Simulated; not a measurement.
From the elastic tensor of CaGaSi to moduli and sound speeds

Method: DFT PBEsol, scalar-relativistic, plane waves, PAW. Settings: 420 eV plane-wave cutoff, Γ-centred 12×12×10 mesh, Fermi-Dirac smearing of 0.15 eV. No spin polarisation.

It takes space group P-6m2 (No. 187, hexagonal). Conventional cell: a = 4.106 Å, b = 4.106 Å, c = 4.286 Å, α = 90.00°, β = 90.00°, γ = 120.00°. Around Ca (site symmetry -6m2) lie 6 Ga at 3.20 Å and 6 Si at 3.20 Å. Ga (site symmetry -6m2) has 3 Si at 2.37 Å as nearest neighbours. Around Si (site symmetry -6m2) lie 3 Ga at 2.37 Å.

In a metal, frequencies and elastic constants depend on the k mesh and the smearing, soft modes and shear constants most.

Relaxed-ion constants (GPa, on the Cartesian axes of the calculation):
```
153.7  62.7  20.2   0.0   0.0   0.0
 62.7 153.7  20.2   0.0   0.0   0.0
 20.2  20.2  83.0   0.0   0.0   0.0
  0.0   0.0   0.0  40.4   0.0   0.0
  0.0   0.0   0.0   0.0  40.4   0.0
  0.0   0.0   0.0   0.0   0.0  45.5
```

Density 3.659 g/cm³; 3 atoms in 62.57 Å³.

The values that follow are for a polycrystal of randomly turned grains, by Hill's mean where one number stands.

With S = C⁻¹: B_V = (C11+C22+C33+2(C12+C13+C23))/9, G_V = (C11+C22+C33−C12−C13−C23+3(C44+C55+C66))/15, 1/B_R = S11+S22+S33+2(S12+S13+S23), 15/G_R = 4(S11+S22+S33−S12−S13−S23)+3(S44+S55+S66); Hill is their mean. Then v_l = √((B+4G/3)/ρ), v_t = √(G/ρ), v_m = [(2/v_t³+1/v_l³)/3]^(−1/3) and Θ = (ħ/k_B)·v_m·(6π²n/V)^(1/3) for n atoms in the volume V; E = 9BG/(3B+G), ν = (3B−2G)/(2(3B+G)) and A^U = 5G_V/G_R + B_V/B_R − 6.

```json
{
  "Bulk modulus, Voigt / Reuss / Hill": "66.3 / 56.9 / 61.6 GPa",
  "Shear modulus, Voigt / Reuss / Hill": "44.4 / 42.9 / 43.6 GPa",
  "Young's modulus": "106 GPa",
  "Poisson ratio": "0.213",
  "Pugh ratio B/G": "1.41 (under 1.75, the rule of thumb for brittle)",
  "Universal anisotropy index": "0.35",
  "Longitudinal and transverse sound speeds": "5721 and 3453 m/s",
  "Debye temperature from the mean sound speed": "413 K"
}
```

Whether CaGaSi exists in this form wasn't checked.

Cost: 1 run of about 20 core-minutes, on Arm Neoverse N1 (shared hosts).